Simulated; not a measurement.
**HgTe: tests of the settings**

One table from this session's results is given with a row withheld; the runs are named, their logs left out.

Method: DFT r2SCAN, scalar-relativistic, plane waves, PAW for the base; runs at other levels say so in their headings and inputs.

1 further run of the same task is left out (set aside as unsound or not needed).

### The starting structure

Symmetry: P3_121, No. 152, trigonal system. The conventional cell has a = 4.655 Å, b = 4.655 Å, c = 10.423 Å, α = 90.00°, β = 90.00°, γ = 120.00°. Hg (site symmetry 2) has 2 Te at 2.72 Å in its first shell of neighbours. Around Te (site symmetry 2) lie 2 Hg at 2.72 Å.

As a file:

```cif
data_structure
_symmetry_space_group_name_H-M 'P 1'
_symmetry_Int_Tables_number 1
_cell_length_a 4.6554
_cell_length_b 4.6554
_cell_length_c 10.4232
_cell_angle_alpha 90.000
_cell_angle_beta 90.000
_cell_angle_gamma 120.000
_cell_volume 195.64
loop_
_atom_site_label
_atom_site_type_symbol
_atom_site_fract_x
_atom_site_fract_y
_atom_site_fract_z
_atom_site_occupancy
Hg1 Hg 0.31614 0.31614 0.00000 1
Hg2 Hg 0.00000 0.68386 0.66667 1
Hg3 Hg 0.68386 0.00000 0.33333 1
Te1 Te 0.48557 0.48557 0.50000 1
Te2 Te 0.00000 0.51443 0.16667 1
Te3 Te 0.51443 0.00000 0.83333 1
```

The structure comes from the Materials Project (structure only); it is used as listed.

### The base run, which the others are set against

input.yaml reads:

```yaml
crystal:
  lattice:
    - [4.6554375016, 0.0, 0.0]
    - [-2.3277187508, 4.0317271421, 0.0]
    - [0.0, 0.0, 10.42318864]
  atoms:
    - { symbol: Hg, position: [0.31614153, 0.31614153, 0.0] }
    - { symbol: Hg, position: [0.0, 0.68385847, 0.66666667] }
    - { symbol: Hg, position: [0.68385847, 0.0, 0.33333333] }
    - { symbol: Te, position: [0.48557095, 0.48557095, 0.5] }
    - { symbol: Te, position: [0.0, 0.51442905, 0.16666667] }
    - { symbol: Te, position: [0.51442905, 0.0, 0.83333333] }
basis:
  ecutwfc: 500
kpoints:
  mp_grid: { grid: [6, 6, 4] }
hamiltonian:
  xc: r2scan
scf:
  occupations: { method: gaussian, width: 0.02 }
output:
  forces: true
  stress: true
  eigenvalues: true
  populations: true
  write_density: true
  write_potential: true
  elf: true
  volumetric_format: npy
```

It was run beforehand and gave: -10411.4884 eV/atom at zero smearing, pressure -0.15 GPa, largest force 0.032 eV/Å, gap on the mesh 0.87 eV, in 7 SCF cycles and 2.2 min.

Set-up of the first run:

input.yaml reads:

```yaml
crystal:
  lattice:
    - [4.6554375016, 0.0, 0.0]
    - [-2.3277187508, 4.0317271421, 0.0]
    - [0.0, 0.0, 10.42318864]
  atoms:
    - { symbol: Hg, position: [0.31614153, 0.31614153, 0.0] }
    - { symbol: Hg, position: [0.0, 0.68385847, 0.6666666667] }
    - { symbol: Hg, position: [0.68385847, 0.0, 0.3333333333] }
    - { symbol: Te, position: [0.48557095, 0.48557095, 0.5] }
    - { symbol: Te, position: [0.0, 0.51442905, 0.1666666667] }
    - { symbol: Te, position: [0.51442905, 0.0, 0.8333333333] }
basis:
  ecutwfc: 420
kpoints:
  mp_grid: { grid: [6, 6, 4] }
hamiltonian:
  xc: lda
scf:
  occupations: { method: gaussian, width: 0.02 }
output:
  forces: true
  stress: true
  eigenvalues: true
```

Command:

```console
$ dft run input.yaml --threads 1 --pin off --max-ram 2560MiB --backend cpu --events-out ev --progress --plain --runs-dir out
```

Steps of the session up to this table: Functional set to LDA; Functional: PBE; Functional: PBEsol.

One of the session's tables, all rows but one given; the rest of the session is left out.

It belongs to the step «The sweep of the functional side by side». 

| functional | gap on the mesh (eV) | largest force (eV/Å) |
| --- | --- | --- |
| r2SCAN | 0.87 | 0.032 |
| LDA | ? | ? |
| PBE | 0.65 | 0.145 |
| PBEsol | 0.61 | 0.032 |

Estimate the missing values for LDA.

**Answer.** gap on the mesh (eV): 0.57; largest force (eV/Å): 0.121. In the column «gap on the mesh (eV)» it is the lowest.

Wall-clock times with 6 atoms in the input, where recorded: PBE single point, 44 s; r2SCAN single point, 45 s; LDA single point, 47 s; PBEsol single point, 50 s; r2SCAN single point with spin-orbit coupling, 13 min. They ran on one thread of AMD EPYC (Zen 3) or virtual AMD Turin (Zen 5). This isn't a like-for-like benchmark. The hosts were shared, so the times are rough. The program was a development build.
